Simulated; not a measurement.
BW under changes of volume

One of the cells (10.376 Å³/atom); the others are scaled copies at fixed shape and fractional positions:

```
W B
1.0
     1.58091   -4.24112    0.00000
     1.58091    4.24112    0.00000
     0.00000    0.00000    3.09513
W B
2 2
Direct
  0.14461 0.85539 0.25000
  0.85539 0.14461 0.75000
  0.43898 0.56102 0.25000
  0.56102 0.43898 0.75000
```

The cell comes from a database or a generator and needn't be the stable form of this composition.

```yaml
Program: an electronic-structure code
Functional: r2SCAN
Potentials_or_basis: all-electron LAPW, scalar-relativistic
Cutoff: 251 eV (chosen from the basis error)
Basis_error_allowed: 0.002 eV/atom
k_mesh: 9 × 9 × 9
Occupations: fermi-dirac, width 0.05 eV
Spin: no spin polarisation
```

```tsv
volume (Å³/atom)	energy over the lowest point (meV/atom)	pressure (GPa)	largest force (eV/Å)
9.754	41.42	23.8	0.187
9.961	16.67	14.6	0.119
10.169	3.22	6.3	0.055
10.376	0.00	-1.1	0.026
10.584	5.98	-7.9	0.060
10.791	20.26	-14.0	0.112
10.999	?	?	?
```

Task: What does the run at 10.999 Å³/atom give?

Result: Energy over the lowest point 42.03 meV/atom; pressure -19.5 GPa; largest force 0.161 eV/Å.

Worked out: A Birch-Murnaghan fit of order 3 (a polynomial in V^(-2/3)) to the other rows has its minimum at 10.34 Å³/atom with B0 = V·E''(V) = 360 GPa and B' = 4.2 at fixed shape and positions, which overstates the stiffness. It gives 42.09 meV/atom at 10.999 Å³/atom, against the run's 42.03, and -dE/dV = -19.5 GPa, against -19.5.

Energies are extrapolated to zero smearing.

Cost: 7 timed runs behind this (r2SCAN single point; inputs of 4 atoms) took 50 to 69 s of wall time each (median 54 s), on 2 threads of AMD EPYC 7R43 (Zen 3). Launch command: `dft run input.yaml --threads 2 --pin off --max-ram 6144MiB --backend cpu --events-out ev --progress --plain --runs-dir out`. The hosts were shared with other jobs. The program was a development build.
